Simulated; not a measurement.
## Two runs on InRh

The geometry is COD entry 1539275, unchecked; take it as a test cell.

First run: DFT, PBE, PAW with the program's default frozen-core files, scalar-relativistic.

Command: `dft run input.yaml --threads 1 --pin off --max-ram 2048MiB --backend cpu --events-out ev --progress --plain --runs-dir out` The run took 14 s on 1 thread of Arm Neoverse V2, on a shared host, peak memory 0.39 GiB.

```yaml
crystal:
  lattice:
    - [3.196, 0.0, 0.0]
    - [0.0, 3.196, 0.0]
    - [0.0, 0.0, 3.196]
  atoms:
    - { symbol: In, position: [0.5, 0.5, 0.5] }
    - { symbol: Rh, position: [0.0, 0.0, 0.0] }
kpoints:
  mp_grid: { grid: [10, 10, 10] }
scf:
  occupations: { method: fermi_dirac, width: 0.05 }
hamiltonian:
  xc: pbe
  pseudopotentials: { kind: paw }
output:
  forces: true
  stress: true
  efg: { contact_densities: true }
relax:
  f_tol: 0.005
  max_steps: 80
  cell: {}
```

Result: converged; relaxed volume 16.966 Å³/atom; 44 SCF iterations in all.

No spin–orbit coupling, which matters for the heavy atoms here.

The input is then changed:

```diff
@@ -10,15 +10,22 @@
   mp_grid: { grid: [10, 10, 10] }
 scf:
-  occupations: { method: fermi_dirac, width: 0.05 }
+  occupations: { method: gaussian, width: 0.2 }
 hamiltonian:
-  xc: pbe
-  pseudopotentials: { kind: paw }
+  xc: lda
+  pseudopotentials: { kind: paw_fr }
 output:
   forces: true
   stress: true
   efg: { contact_densities: true }
+  write_density: true
+  write_potential: true
+  elf: true
+  volumetric_format: npy
 relax:
   f_tol: 0.005
   max_steps: 80
   cell: {}
+magnetization:
+  noncollinear: true
+  spin_orbit: true
```

Task: What does the second run give?

Result: It converged; relaxed volume 15.786 Å³/atom; 32 SCF iterations in all.
